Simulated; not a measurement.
Bulk crystal (SrZn2Sb2) after relaxation:

Space group P-3m1 (No. 164). a = 4.477 Å, b = 4.477 Å, c = 7.602 Å, α = 90.00°, β = 90.00°, γ = 120.00°
```
atom site symmetry x y z
  Sr    1a      -3m.  0.0000  0.0000  0.0000
  Zn    2d       3m.  0.3333  0.6667  0.6342
  Sb    2d       3m.  0.3333  0.6667  0.2701
```

Miller indices refer to the conventional cell of P-3m1 (No. 164), a = 4.477 Å, b = 4.477 Å, c = 7.602 Å, α = 90.00°, β = 90.00°, γ = 120.00°.

The (001) slab of 9 planes, 11.1 Å thick with 15 Å of vacuum as cut; outer planes Sb (top) and Sb (bottom).

These are results of DFT PBEsol, scalar-relativistic, plane waves, PAW, not measurements. Settings: cutoff 420 eV, Γ-centred mesh 9×9×1 on the computed 9-atom cell, Gaussian smearing of 0.10 eV; no spin polarisation. The cell repeats along c with a dipole correction in the vacuum.

The slab isn't stoichiometric (SrZn4Sb4), so its surface energy depends on the chemical potentials and isn't given.

With the atoms at the bulk's places:

```
Work function : 5.21 eV
```

(1) What changes when all atoms relax within this surface cell and its symmetry?

Spin-orbit coupling is left out, which matters for the bands of heavy elements.

## Answers

(1) The energy falls by 0.034 J/m² a face, and the largest move is 0.16 Å.

```
Work function : 5.21 eV
```

```tsv
plane (bottom to top)	atoms	spacing to next, bulk (Å)	relaxed (Å)	change (%)
1	Sb	0.728	0.715	-1.7
2	Zn	2.041	1.950	-4.5
3	Zn	0.728	0.891	+22.5
4	Sb	2.053	2.054	+0.1
5	Sr	2.053	2.054	+0.1
6	Sb	0.728	0.891	+22.5
7	Zn	2.041	1.950	-4.5
8	Zn	0.728	0.715	-1.7
9	Sb
```

Cost: 7 of the runs behind this took 0.83 s to 4 min of wall time each (median 18 s), on 1 to 4 threads of Arm Neoverse V1 (where recorded). For example: PBEsol single point (2 runs, 5 to 9 atoms), 18 to 49 s each on one thread; PBEsol cell relaxation (5 atoms), 3.8 min on one thread; PBEsol relaxation (9 atoms), 4 min on one thread. Each time covers all that its run computed. Some hosts were shared, and the program was a development build.
